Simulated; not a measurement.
TiSe: frozen-core PAW against all-electron methods

```
CELL_PARAMETERS angstrom
3.55900 0.00000 0.00000
-1.77950 3.08218 0.00000
0.00000 0.00000 6.34440
ATOMIC_POSITIONS crystal
Ti 0.00000 0.00000 0.00000
Ti 0.00000 0.00000 0.50000
Se 0.33333 0.66667 0.25000
Se 0.66667 0.33333 0.75000
```

Atoms are numbered in the order listed.

The geometry is COD entry 9008919, unchecked; take it as a test cell. The listed cell was then made from it by scaling, straining or moving an atom.

Methods: DFT, PBEsol, PAW with the program's default frozen-core files, scalar-relativistic; DFT, PBEsol, all-electron PAW with datasets made for the crystal, scalar-relativistic; DFT, PBEsol, all-electron LAPW, scalar-relativistic.

For PAW: a Γ-centred 11×11×6 k mesh, Fermi–Dirac smearing of 0.05 eV, cutoff 420 eV, no spin polarisation; the PAW files were made with PBE, and the program remakes their frozen cores for this functional. The crystal-made all-electron datasets (AE datasets) take a cutoff of 240 eV at this cell. LAPW targets a basis error of 0.5 meV/atom. The runs share mesh, smearing and spin set-up. Plane-wave (PAW) pressures include the program's estimate of the Pulay term.

Stress and pressure are positive in compression.

In a metal, gradients converge slowly with the k mesh: the values move by tens of per cent from one mesh to another, at times in sign, so only the comparison on one mesh counts.

| quantity | PAW | AE datasets | LAPW |
| --- | --- | --- | --- |
| pressure (GPa) | -3.44 | -3.44 | -3.44 |
| stress xx (GPa) | -6.16 | -6.16 | -6.16 |
| stress zz (GPa) | 2.01 | 1.99 | 2.00 |
| largest principal field gradient Vzz at Ti1 (10²¹ V/m²) | -2.52 | -2.51 | – |
| largest principal field gradient Vzz at Se3 (10²¹ V/m²) | 1.68 | 1.70 | – |

PAW's pressure differs from the LAPW value by about 0.01 GPa or less.

Timing: 3 timed runs behind this (inputs of 4 atoms) took 10 to 84 s of wall time each, on one thread of Arm Neoverse V1. Launch command: `dft run input.yaml --threads 1 --pin off --max-ram 4096MiB --backend cpu --events-out ev --progress --plain --runs-dir out`. The hosts were shared with other jobs. The program was a development build.
